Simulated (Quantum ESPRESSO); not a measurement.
MgSi under changes of volume

One of the cells (17.692 Å³/atom); the others are scaled copies at fixed shape and fractional positions:

```xyz
4
Lattice="1.5025 -5.4260 0.0000 1.5025 5.4260 0.0000 0.0000 0.0000 4.3402" Properties=species:S:1:pos:R:3 pbc="T T T"
Si    1.5025   -0.7666    3.2551
Si    1.5025    0.7666    1.0850
Mg    1.5025    3.5987    1.0850
Mg    1.5025   -3.5987    3.2551
```

The cell comes from a database or a generator and needn't be the stable form of this composition.

* Program: Quantum ESPRESSO 7.5
* Functional: PBE
* Potentials or basis: SSSP 1.3 efficiency PBE
* Cutoff: 748 eV
* Density cutoff: 5987 eV
* k mesh: 9 × 9 × 6
* Occupations: fermi-dirac, width 0.05 eV
* Spin: no spin polarisation

```csv
volume (Å³/atom),energy over the lowest point (meV/atom),pressure (GPa),largest force (eV/Å)
16.630,12.88,4.2,0.123
16.984,5.38,2.6,0.126
17.338,?,?,?
17.692,0.00,-0.1,0.152
18.046,1.43,-1.2,0.164
18.400,5.25,-2.2,0.174
18.754,11.25,-3.2,0.183
```

**Question.** What does the run at 17.338 Å³/atom give?

**Answer.** Energy over the lowest point 1.21 meV/atom; pressure 1.2 GPa; largest force 0.139 eV/Å.

Worked out: A Birch-Murnaghan fit of order 3 (a polynomial in V^(-2/3)) to the other rows has its minimum at 17.67 Å³/atom with B0 = V·E''(V) = 60 GPa and B' = 4.4 at fixed shape and positions, which overstates the stiffness. It gives 1.21 meV/atom at 17.338 Å³/atom, against the run's 1.21, and -dE/dV = 1.2 GPa, against 1.2.

Energies are extrapolated to zero smearing.

Cost: 7 timed runs behind this (PBE single point; inputs of 4 atoms) needed 1.9 to 2.3 min of wall time each (median 2.2 min), on one thread of Intel Xeon Platinum 8259CL (Skylake/Cascade Lake). Launch command: `OMP_NUM_THREADS=1 pw.x -in pw.in > pw.out`. The hosts were shared with other jobs, which can slow a run.
